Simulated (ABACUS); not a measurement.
Crystal: GaSb.

```
Sb Ga
1.0
    -2.75343    2.75343    1.59071
     2.75343   -2.75343    1.59071
     2.75343    2.75343   -1.59071
Sb Ga
1 1
Direct
  0.00000 0.00000 0.00000
  0.75000 0.25000 0.50000
```

Measurements of this composition are mostly on another form, of space group No. 216.

| Item | Value |
| --- | --- |
| Program | ABACUS 3.10.1 |
| Task | single point |
| Functional | PBE |
| Potentials or basis | PseudoDojo NC SR 0.4.1 PBE standard |
| Cutoff | 1102 eV |
| Density cutoff | 4408 eV |
| Basis | plane waves |
| k mesh | 10 × 10 × 10 |
| Occupations | fermi-dirac, width 0.05 eV |
| Spin | no spin polarisation |

On this cell: pressure 0.2 GPa; largest force under 0.003 eV/Å; band gap on the k mesh none (metal or under the smearing width).

The same run follows on a disturbed copy (atoms moved at random, drawn with an rms of 0.05 Å):

```
Sb Ga
1.0
    -2.75343    2.75343    1.59071
     2.75343   -2.75343    1.59071
     2.75343    2.75343   -1.59071
Sb Ga
1 1
Direct
  0.99705 0.99657 0.00447
  0.75229 0.24641 0.48979
```

Problem. What changes?

Solution. The energy (extrapolated to zero smearing) moves by +3.3 meV/atom; pressure 0.2 GPa; largest force 0.215 eV/Å; band gap on the k mesh none (metal or under the smearing width).

Forces in eV/Å, atoms in the order of the input:
```
Sb  -0.197 -0.081  0.029
Ga   0.197  0.081 -0.029
```

Stress tensor (GPa, compression positive):
```
 0.94 -0.02 -0.42
-0.02  0.18  0.19
-0.42  0.19 -0.40
```

Time and hardware: of two timed runs behind this (PBE single point; inputs of 2 atoms), the shorter took 51 s of wall time and the longer 3.8 min, on 4 MPI ranks of Intel Xeon Platinum 8175M (Skylake/Cascade Lake). Launch command: `OMP_NUM_THREADS=1 mpirun -np 4 abacus > log`. The hosts were shared with other jobs.
